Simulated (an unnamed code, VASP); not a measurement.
# One calculation of Li2S, two programs

The input INCAR:

```
SYSTEM = Li2S
PREC     = Accurate       ! precision mode
ENCUT    = 520            ! plane-wave cutoff, eV
EDIFF    = 1E-6           ! SCF threshold, eV
ISMEAR   = 0              ! smearing method
SIGMA    = 0.02           ! smearing width, eV
LREAL    = .False.        ! projectors in reciprocal space
LASPH    = .True.         ! aspherical terms in the spheres
NELM     = 100            ! most SCF steps
ALGO     = Normal         ! electronic algorithm
ISIF     = 2              ! what is computed and relaxed
LWAVE    = .False.        ! write WAVECAR
LCHARG   = .True.         ! write CHGCAR
GGA      = PE             ! functional
LELF     = .True.         ! ELF
LVHAR    = .True.       
NBANDS   = 13             ! bands
```

KPOINTS

```
regular mesh
0
Gamma
  8 8 8
  0 0 0
```

POSCAR

```
Li2S
1.0
    0.0000000000      2.8302261800      2.5733661800
    2.8302261800      0.0000000000      2.5733661800
    2.8302261800      2.8302261800      0.0000000000
Li S
2 1
Direct
    0.2500000000      0.2500000000      0.2500000000
    0.7500000000      0.7500000000      0.7500000000
    0.0000000000      0.0000000000      0.0000000000
```

Input for the unnamed code:

```yaml
crystal:
  lattice:
    - [0.0, 2.83022618, 2.57336618]
    - [2.83022618, 0.0, 2.57336618]
    - [2.83022618, 2.83022618, 0.0]
  atoms:
    - { symbol: Li, position: [0.25, 0.25, 0.25] }
    - { symbol: Li, position: [0.75, 0.75, 0.75] }
    - { symbol: S, position: [0.0, 0.0, 0.0] }
basis:
  ecutwfc: 420
kpoints:
  mp_grid: { grid: [8, 8, 8] }
hamiltonian:
  xc: pbe
scf:
  occupations: { method: gaussian, width: 0.02 }
output:
  forces: true
  stress: true
  eigenvalues: true
  populations: true
```

Alike in both runs: task single point; functional PBE; k mesh 8 × 8 × 8; occupations gaussian, width 0.02 eV; no spin polarisation.

|  | VASP | unnamed code |
| --- | --- | --- |
| version | VASP 6.6.1 | unnamed code |
| potentials or method | VASP PAW PBE potentials, release 64 (Li_sv, S) | scalar-relativistic, plane waves, PAW |
| plane-wave cutoff (eV) | 520 | 420 |
| valence electrons in the cell | 12 | 12 |

The unnamed code gave:

| Property | Result |
| --- | --- |
| gap on the k mesh at the Fermi level (eV) | 2.83 |
| least direct gap on the mesh (eV) | 4.69 |

Task: Which values does VASP return?

Result: gap on the k mesh at the Fermi level (eV): 2.83; least direct gap on the mesh (eV): 4.70.

The functional is the same, so the differences come from potentials, cutoffs and numerics.

 A k mesh can miss the band edges.

How long it took:

|  | unnamed code | VASP |
| --- | --- | --- |
| wall time | 4.1 s | not given |
| run on | 1 thread | 1 core |
| processor | not recorded | Intel Xeon Platinum 8175M (Skylake/Cascade Lake) |
| launch command | `dft run input.yaml --threads 1 --pin off --max-ram 1331MiB --backend cpu --events-out ev --progress --plain --runs-dir out` | `mpirun -np 1 vasp_std > vasp.out` |

Each run was timed once on a host shared with other jobs, which can slow it. A run may also have computed things that aren't shown. The unnamed code was a development build.
